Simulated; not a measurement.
# SrMgSn: a short molecular-dynamics run

Aim: set SrMgSn (a database structure, 12 atoms, not relaxed) in motion for 40 steps of 1 fs under a Langevin thermostat at 2000 K, and see how temperature, energy and positions respond.

Method: DFT PBE, plane waves, PAW, scalar-relativistic, no spin polarisation.

### 1 Starting point

The cell holds 12 atoms (Mg4Sn4Sr4): a = 8.180 Å, b = 4.920 Å, c = 8.750 Å, α = 90.00°, β = 90.00°, γ = 90.00°.

Structure file:

```cif
data_structure
_symmetry_space_group_name_H-M 'P 1'
_symmetry_Int_Tables_number 1
_cell_length_a 8.1803
_cell_length_b 4.9202
_cell_length_c 8.7503
_cell_angle_alpha 90.000
_cell_angle_beta 90.000
_cell_angle_gamma 90.000
_cell_volume 352.19
loop_
_atom_site_label
_atom_site_type_symbol
_atom_site_fract_x
_atom_site_fract_y
_atom_site_fract_z
_atom_site_occupancy
Mg1 Mg 0.64400 0.25000 0.06600 1
Mg2 Mg 0.85600 0.75000 0.56600 1
Mg3 Mg 0.14400 0.25000 0.43400 1
Mg4 Mg 0.35600 0.75000 0.93400 1
Sn1 Sn 0.27800 0.25000 0.10800 1
Sn2 Sn 0.22200 0.75000 0.60800 1
Sn3 Sn 0.77800 0.25000 0.39200 1
Sn4 Sn 0.72200 0.75000 0.89200 1
Sr1 Sr 0.51100 0.25000 0.68800 1
Sr2 Sr 0.98900 0.75000 0.18800 1
Sr3 Sr 0.01100 0.25000 0.81200 1
Sr4 Sr 0.48900 0.75000 0.31200 1
```

### 2 The run

input.yaml

```yaml
crystal:
  lattice:
    - [8.180325, 0.0, 0.0]
    - [0.0, 4.920195, 0.0]
    - [0.0, 0.0, 8.750347]
  atoms:
    - { symbol: Mg, position: [0.644, 0.25, 0.066] }
    - { symbol: Mg, position: [0.856, 0.75, 0.566] }
    - { symbol: Mg, position: [0.144, 0.25, 0.434] }
    - { symbol: Mg, position: [0.356, 0.75, 0.934] }
    - { symbol: Sn, position: [0.278, 0.25, 0.108] }
    - { symbol: Sn, position: [0.222, 0.75, 0.608] }
    - { symbol: Sn, position: [0.778, 0.25, 0.392] }
    - { symbol: Sn, position: [0.722, 0.75, 0.892] }
    - { symbol: Sr, position: [0.511, 0.25, 0.688] }
    - { symbol: Sr, position: [0.989, 0.75, 0.188] }
    - { symbol: Sr, position: [0.011, 0.25, 0.812] }
    - { symbol: Sr, position: [0.489, 0.75, 0.312] }
kpoints:
  mp_grid: { grid: [2, 3, 2] }
magnetization:
  spin_polarized: false
scf:
  occupations: { method: fermi_dirac, width: 0.1 }
hamiltonian:
  pseudopotentials: { kind: paw }
  xc: pbe
basis:
  ecutwfc: "33.1 Ry"
md:
  timestep: 1.0
  n_steps: 40
  ensemble: nvt_langevin
  temperature: 2000.0
  initial_velocities: maxwell_boltzmann
  seed: 494846
accuracy: high
```

Launch:

```bash
$ dft run input.yaml --threads 2 --pin off --max-ram 2560MiB --backend cpu --events-out ev --progress --plain --runs-dir out
```

What does the calculation give? Wanted: temperature, first and last step; temperature, second half; potential energy, second half; mean square displacement, second half.

**Answer**, as computed:

| quantity | value |
| --- | --- |
| length | 40 steps of 1 fs |
| temperature, first and last step | 1833 and 1317 K |
| temperature, second half | mean 1315 K, from 1098 to 1469 K |
| potential energy, second half | +98 meV/atom from the start |
| mean square displacement, second half | Mg 0.107, Sn 0.035, Sr 0.023 Å² |

Against a set 2000 K the second half averages 1315 K with a spread of 102 K (in equilibrium 12 atoms would scatter by about 471 K, over a far longer run); 98 meV/atom has gone into potential energy, and a thermostat that acts over some 100 fs has not made it up in 40 fs. No atom gets farther than 0.52 Å from its start, with the drift of the whole removed, against a typical distance of 3.0 Å between sites at the start. Settings off the usual here: basis.ecutwfc, accuracy. A run of 40 fs with 12 atoms shows the motion but fixes no equilibrium value.

The run behind this (12 atoms in its input) took 4.6 min of wall time on 2 threads of Arm Neoverse V2. The host was shared with other jobs. The program was a development build.
